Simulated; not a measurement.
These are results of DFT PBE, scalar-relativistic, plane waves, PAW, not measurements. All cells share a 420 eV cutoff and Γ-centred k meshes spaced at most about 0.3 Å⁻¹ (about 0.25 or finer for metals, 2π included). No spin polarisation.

These are static total energies at zero pressure.

Two forms of LaZn₅ were relaxed alike.

A.

```yaml
crystal:
  lattice:
    - [5.47403, 0.00000, 0.00000]
    - [-2.73702, 4.74065, 0.00000]
    - [0.00000, 0.00000, 4.26395]
  atoms:
    - { symbol: La, position: [0.00000, 0.00000, 0.00000] }
    - { symbol: Zn, position: [0.33333, 0.66667, 0.00000] }
    - { symbol: Zn, position: [0.66667, 0.33333, 0.00000] }
    - { symbol: Zn, position: [0.50000, 0.00000, 0.50000] }
    - { symbol: Zn, position: [0.50000, 0.50000, 0.50000] }
    - { symbol: Zn, position: [0.00000, 0.50000, 0.50000] }
```

B.

```yaml
crystal:
  lattice:
    - [4.33035, 0.00000, 0.00000]
    - [-2.16518, 3.75020, 0.00000]
    - [0.00000, 0.00000, 7.12106]
  atoms:
    - { symbol: La, position: [0.00000, 0.00000, 0.00000] }
    - { symbol: Zn, position: [0.33333, 0.66667, 0.69713] }
    - { symbol: Zn, position: [0.66667, 0.33333, 0.69713] }
    - { symbol: Zn, position: [0.33333, 0.66667, 0.30286] }
    - { symbol: Zn, position: [0.66667, 0.33333, 0.30286] }
    - { symbol: Zn, position: [0.00000, 0.00000, 0.50000] }
```

Task: Which is lower in energy, and by how much?

Result: A is lower, by 58 meV/atom. A has the CaCu5 type, space group P6/mmm (No. 191), 18.4 Å³/atom and no gap on its mesh; B has space group P6/mmm (No. 191), 19.3 Å³/atom and no gap. Counting all near atoms (those within 1.25 times the shortest distance at each site; a plus sign parts nearer from farther groups; a slash parts the counts of unlike sites), A has La 18, Zn 8/6+6 and B has La 14, Zn 3+4/12+2. The denser one is the lower, and pressure would at first widen the difference. In A, La has 6 Zn at 3.16 Å, 12 Zn at 3.47 Å and 2 La at 4.26 Å; around Zn on a site of symmetry -6m2 lie 6 Zn at 2.65 Å, 3 La at 3.16 Å and 3 Zn at 3.16 Å; around Zn on a site of symmetry mmm lie 8 Zn at 2.65–2.74 Å and 4 La at 3.47 Å. In B, La has 12 Zn at 3.30 Å, 2 Zn at 3.56 Å and 6 La at 4.33 Å; Zn on a site of symmetry 3m is surrounded by 3 Zn at 2.50 Å, 4 Zn at 2.81–2.87 Å and 3 La at 3.30 Å; around Zn on a site of symmetry 6/mmm lie 12 Zn at 2.87 Å and 2 La at 3.56 Å. Origin: A, reached from a measured cell (COD), among other starts; B, invented.

Cells relaxed within their symmetry can be saddle points.
